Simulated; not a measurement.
Charge transition levels of the O vacancy in MgO, term by term

All numbers below come from DFT PBE, scalar-relativistic, plane waves, PAW. (420 eV cutoff, 2×2×2 k-mesh, shifted by half a step, Gaussian smearing of 0.01 eV, collinear spin in charge +1 alone)

Host crystal, relaxed:

```yaml
crystal:
  lattice:
    - [0.00000, 2.12679, 2.12679]
    - [2.12679, 0.00000, 2.12679]
    - [2.12679, 2.12679, 0.00000]
  atoms:
    - { symbol: Mg, position: [0.00000, 0.00000, 0.00000] }
    - { symbol: O, position: [0.50000, 0.50000, 0.50000] }
```

The O vacancy was set at (0.500, 0.500, 0.500) of the host cell, in a supercell of 32 sites (308 Å³), relaxed at fixed cell in each charge q, from a start with the atoms near it displaced at random. The host's Kohn–Sham gap is 4.46 eV and its static dielectric constant 11.2 (mean). For each charge: the supercell's free energy over the neutral one with q electrons exchanged at the valence band top, F(q) − F(0) + qE_v; the image-charge term; and the term that aligns the potential far from the defect with the host's.

```tsv
q	F(q) − F(0) + qE_v (eV)	image charge (eV)	alignment (eV)
+2	-4.530	1.101	-0.556
+1	-2.576	0.275	-0.269
0	0.000	0.000	0.000
```

Q: Add the terms and find the levels between neighbouring charges, ε(q/q′) = [A(q′) − A(q)]/(q − q′), with and without the two corrections.

A: A(q): -3.985 eV for +2, -2.570 eV for +1, 0.000 eV for 0.
| level | corrected (eV over E_v) | uncorrected (eV) |
| --- | --- | --- |
| (+2/+1) | 1.42 | 1.95 |
| (+1/0) | 2.57 | 2.58 |

As a check, a point charge in a simple cubic cell of this volume has q²αe²/(2εL) = 0.270 q² eV (e² = 14.40 eV Å, α = 2.837, L = 6.75 Å); the shape of the real cell can change it somewhat. The term grows as q², so it pushes donor levels down and acceptor levels up. The program doubts the alignment for q = +2, +1, so levels beside it are uncertain by about that term.

Q: Which of these charges is lowest with the Fermi level at the valence band top, at mid-gap and at the conduction band bottom?

A: The line A(q) + qE_F that lies lowest gives the charge: +2 at E_F = 0.00 eV, +1 at E_F = 2.23 eV, 0 at E_F = 4.46 eV. Charges beyond those computed could lie lower near the band edges.

Q: The neutral defect forms at 6.61 eV with atoms taken from and returned to the elements. What are the formation energies at those three Fermi levels, and what share of sites would hold the defect at 1200 K with E_F at mid-gap, if the host still stood at that temperature?

A: E_f = E_f(0) + A(q) + qE_F = 2.63, 6.27, 6.61 eV. In the dilute limit the share is exp(−E_f/k_BT) = exp(−6.274/0.1034) = 4.5×10⁻²⁷, leaving out degeneracy and vibrational entropy. This is the O-rich limit; a poorer supply of O lowers E_f, in a binary host by up to its heat of formation per O atom. The small cell and the narrow Kohn–Sham gap leave errors of tenths of an eV or more, which change the share by orders of magnitude.

The oxygen vacancy comes out as a deep donor that can hold two, one or no electrons, with the singly charged state lowest between the two levels. In an ionic oxide such as MgO, the electrons left behind occupy an s-like state in the cavity, held by the electrostatic potential of the surrounding cations rather than by a covalent bond. Emptying it exposes the net positive charge of the vacancy, and the cations then tend to move outward. That the levels keep their normal order suggests that repulsion between the two trapped electrons outweighs this relaxation gain, in line with the known paramagnetic F⁺ centre.

The order is the same with and without the corrections, but the separation depends heavily on them. The close agreement of the two (+1/0) values reflects cancellation between the image-charge and alignment terms, not a small finite-size error in each. Because both levels connect relaxed states, they don't give the optical absorption energies of the F and F⁺ centres.

Cost: 6 of the runs behind this (inputs of 2 to 32 atoms) took 2.4 to 83 s of wall time each (median 35 s), on 1 to 4 threads of Arm Neoverse V1 (where recorded). Of these: PBE single point (32 atoms), 2.4 s on 4 threads; PBE relaxation (3 runs, 31 atoms), 30 to 83 s each on 4 threads. Launch command of the longest: `dft run input.yaml --threads 4 --pin off --max-ram 10240MiB --backend cpu --events-out ev --progress --plain --runs-dir out`. Each time covers all that its run computed. Some machines were shared, and the program was a development build.
